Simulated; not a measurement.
Deforming TlI

```
CELL_PARAMETERS angstrom
4.19800 0.00000 0.00000
0.00000 4.19800 0.00000
0.00000 0.00000 4.19800
ATOMIC_POSITIONS crystal
Tl 0.00000 0.00000 0.00000
I 0.50000 0.50000 0.50000
```

Atom numbers follow the list: Tl1, I2.

The cell is COD entry 9008795, as deposited and not checked against the literature; nothing was relaxed.

Spin–orbit coupling is left out, though it moves levels of the heavy atoms by tenths of an eV or more.

These are results of DFT, LDA, all-electron LAPW, scalar-relativistic, not measurements.

Sampling and basis: a Γ-centred 6×6×6 k mesh, Fermi–Dirac smearing of 0.03 eV, basis error target 0.5 meV/atom, no spin polarisation.

The unchanged cell is at -2.13 GPa.

x, y and z are the Cartesian axes of the cell as listed; fractional coordinates follow a strain, and an engineering shear is twice the off-diagonal strain component.

Question: One change gave: energy change under 1 meV/atom; stress change (xx, yy, zz, yz, xz, xy) 0.03, 0.03, 0.03, -0.07, -0.07, -0.07 GPa, compression positive; gap on the k mesh 1.47 → 1.38 eV. Which change was it?
A. equal xy, yz and zx engineering shear strains of -1 %
B. equal xy, yz and zx engineering shear strains of +1 %
C. equal xy, yz and zx engineering shear strains of -2 %
D. equal xy, yz and zx engineering shear strains of +2 %

Answer: D. For equal xy, yz and zx engineering shear strains of -2 %: energy change under 1 meV/atom; stress change (xx, yy, zz, yz, xz, xy) 0.04, 0.04, 0.04, 0.12, 0.12, 0.12 GPa, compression positive; gap on the k mesh 1.47 → 1.37 eV. For equal xy, yz and zx engineering shear strains of -1 %: energy change under 1 meV/atom; stress change (xx, yy, zz, yz, xz, xy) 0.01, 0.01, 0.01, 0.05, 0.05, 0.05 GPa, compression positive; gap on the k mesh 1.47 → 1.42 eV. For equal xy, yz and zx engineering shear strains of +1 %: energy change under 1 meV/atom; stress change (xx, yy, zz, yz, xz, xy) 0.01, 0.01, 0.01, -0.04, -0.04, -0.04 GPa, compression positive; gap on the k mesh 1.47 → 1.42 eV.

Timing: 5 timed runs behind this (inputs of 2 atoms) took 14 to 29 s of wall time each (median 16 s), on one thread of Arm Neoverse V2. Launch command: `dft run input.yaml --threads 1 --pin off --max-ram 3072MiB --backend cpu --events-out ev --progress --plain --runs-dir out`. The hosts were shared with other jobs. The program was a development build.
